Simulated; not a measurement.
## SF₆ on several surfaces: where does it stick?

Plane-wave DFT, PBE+D3(BJ), scalar-relativistic PAW potentials, cutoff 420 eV, no spin-orbit coupling; no spin polarisation. One SF₆ on the relaxed slab of each surface, relaxed from 2 starts; the lowest end is kept. E_ads counts from the clean slab and the free molecule, negative is bound, no zero-point or thermal terms.

| surface | area per molecule (Å²) | slab thickness (Å) |
| --- | --- | --- |
| MgO (Fm-3m)(100), top plane MgO | 35 | 6.3 |
| W (Im-3m)(100), top plane W | 40 | 4.7 |
| Si₃N₄ (P6_3/m)(100), top plane Si closed with F | 44 | 5.4 |
| TiC (Fm-3m)(100), top plane TiC | 37 | 6.4 |

Q: Order the surfaces by binding, and say what becomes of the molecule.

A:
```tsv
surface	E_ads (eV)	ends as	lowest atom over the slab (Å)
W (Im-3m)(100), top plane W	-6.42	F + F + F + SF₃	1.56
TiC (Fm-3m)(100), top plane TiC	-0.34	one piece	2.73
MgO (Fm-3m)(100), top plane MgO	-0.21	one piece	2.81
Si₃N₄ (P6_3/m)(100), top plane Si closed with F	-0.09	one piece	2.76
```

Q: What does that mean for selective growth or etching at 600 K?

A: Where it stays in one piece the residence time is τ = 10⁻¹³ s × exp(−E_ads/k_BT): TiC (Fm-3m)(100), top plane TiC 10^-10 s, MgO (Fm-3m)(100), top plane MgO 10^-11 s, Si₃N₄ (P6_3/m)(100), top plane Si closed with F 10^-12 s. Where it came apart without a barrier in the relaxation, the energy is that of a reaction, and the way back is recombination. The spread of 6.33 eV between the strongest and the weakest surface is 122 k_BT, which favours W (Im-3m)(100), top plane W. Selectivity in a process also hangs on barriers, coverage, defects and the groups that really cover the surface; few starts were tried, so lower ends can exist.

Spin-orbit coupling, left out, matters for the members with heavy elements. Spin was left out for W (Im-3m)(100), top plane W, TiC (Fm-3m)(100), top plane TiC, where a magnetic state may lie lower. Slabs are thin, meshes coarse (errors of a tenth or two of an eV), and their faces ideal or simply closed, not reconstructed as in a reactor.

Cost: about 170 core-minutes for the runs cited, on Arm Neoverse V2, Intel Xeon 6975P-C (Granite Rapids), AMD EPYC 7R43 (Zen 3) and other processors (shared hosts).